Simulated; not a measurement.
## YAl2Si2 at several levels of theory

One geometry, relaxed with PBE, and single points on it; plane waves with PAW potentials, scalar-relativistic unless the row names spin-orbit coupling. No spin polarisation. Meshes are on the primitive cell of 5 atoms. Gaps are the least over mesh and band path; pressure is positive in compression. Smearing is Gaussian, 0.10 eV.

```cif
data_structure
_symmetry_space_group_name_H-M 'P 1'
_symmetry_Int_Tables_number 1
_cell_length_a 4.2049
_cell_length_b 4.2049
_cell_length_c 6.5782
_cell_angle_alpha 90.000
_cell_angle_beta 90.000
_cell_angle_gamma 120.000
_cell_volume 100.73
loop_
_atom_site_label
_atom_site_type_symbol
_atom_site_fract_x
_atom_site_fract_y
_atom_site_fract_z
_atom_site_occupancy
Y1 Y 0.00000 0.00000 0.00000 1
Al1 Al 0.33333 0.66667 0.64477 1
Al2 Al 0.66667 0.33333 0.35523 1
Si1 Si 0.33333 0.66667 0.25970 1
Si2 Si 0.66667 0.33333 0.74030 1
```

| level | cutoff (eV) | k mesh | gap (eV) | pressure (GPa) | rough cost with bands (core-min) |
| --- | --- | --- | --- | --- | --- |
| PBE | 420 | 12×12×6 | 0 | 0.0 | 4 |
| r2SCAN | 500 | 12×12×6 | 0 | -0.6 | 6 |
| PBE with spin-orbit coupling | 420 | 12×12×6 | 0 | 0.0 | 5 |
| LDA | 420 | 12×12×6 | 0 | -3.9 | 3 |

Hardware used for the timed runs behind this: one thread of Intel Xeon at 2.5 GHz (Skylake/Cascade Lake). The hosts were shared with other jobs. The program was a development build.
